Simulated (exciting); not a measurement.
Here is an exciting sodium calculation.

input.xml

```xml
<input>
  <title>AlP</title>
  <structure speciespath="./" tshift="false">
    <crystal scale="1">
      <basevect>0.000000000000 5.150448552668 5.150448552668</basevect>
      <basevect>5.150448552668 0.000000000000 5.150448552668</basevect>
      <basevect>5.150448552668 5.150448552668 0.000000000000</basevect>
    </crystal>
    <species speciesfile="P.xml" rmt="2">
      <atom coord="0.750000000000 0.750000000000 0.750000000000"/>
    </species>
    <species speciesfile="Al.xml" rmt="2">
      <atom coord="0.000000000000 0.000000000000 0.000000000000"/>
    </species>
  </structure>
  <groundstate do="fromscratch" ngridk="5 5 5" rgkmax="6.5" gmaxvr="14" lmaxapw="10" lmaxmat="10" lmaxvr="8" xctype="GGA_PBE" stype="Gaussian" swidth="0.00036749" nempty="10" ValenceRelativity="iora*" epsengy="1e-05" epspot="1e-05" maxscl="60" tforce="true" outputlevel="low"/>
</input>
```

Potentials or basis: all-electron LAPW+lo, shipped species files, valence relativity iora*.

Launch:

```bash
$ OMP_NUM_THREADS=4 exciting_smp
```

Predict the band gap on the k mesh.

1.82 eV, indirect (least direct gap 3.34 eV).

Caveat: an odd mesh through Γ misses points on the zone boundary, where band edges often lie.

The gap isn't set beside the measured one, since this odd mesh misses points on the zone boundary.

Time and hardware: a run of the PBE single point behind this (2 atoms in its input) needed 17 s of wall time on 4 threads of Intel Xeon Platinum 8488C (Sapphire Rapids). The host was shared with other jobs.
